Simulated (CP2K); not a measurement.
The system is Ta2Se.

```
Ta Se
1.0
     3.37500    0.00000    0.00000
     0.00000    3.37500    0.00000
     0.00000    0.00000    9.83200
Ta Se
4 2
Direct
  0.00000 0.50000 0.92240
  0.50000 0.00000 0.07760
  0.00000 0.50000 0.24470
  0.50000 0.00000 0.75530
  0.00000 0.50000 0.63350
  0.50000 0.00000 0.36650
```

Base run:

```yaml
Program: CP2K 2026.2
Functional: r2SCAN
Potentials_or_basis: POTENTIAL_UZH Ta GTH-SCAN-q13, Se GTH-SCAN-q6; TZVP-MOLOPT-SCAN-GTH basis
Density_cutoff: 9184 eV
k_mesh: 8 × 8 × 3
Occupations: fermi-dirac, width 0.05 eV
Spin: no spin polarisation
```

Its results: pressure -1.6 GPa; largest force 0.320 eV/Å.

Q: The run is repeated on the same cell with these changes: functional from r2SCAN to TASK; occupations from fermi-dirac, width 0.05 eV to fermi-dirac, width 0.01 eV. What comes out?

A: Pressure 2.3 GPa; largest force 0.386 eV/Å.

Caveats: the basis of atomic orbitals isn't converged, which shifts pressures, moduli and gaps; the potentials were made for another functional, which shifts forces and pressure (some runs).

Wall times with 6 atoms in the input: r2SCAN band structure, 79 s; TASK band structure, 80 s. They ran on 3 MPI ranks of Arm Neoverse V2. The times give a sense of scale, and aren't a controlled comparison. The hosts were shared with other jobs, which can slow a run.
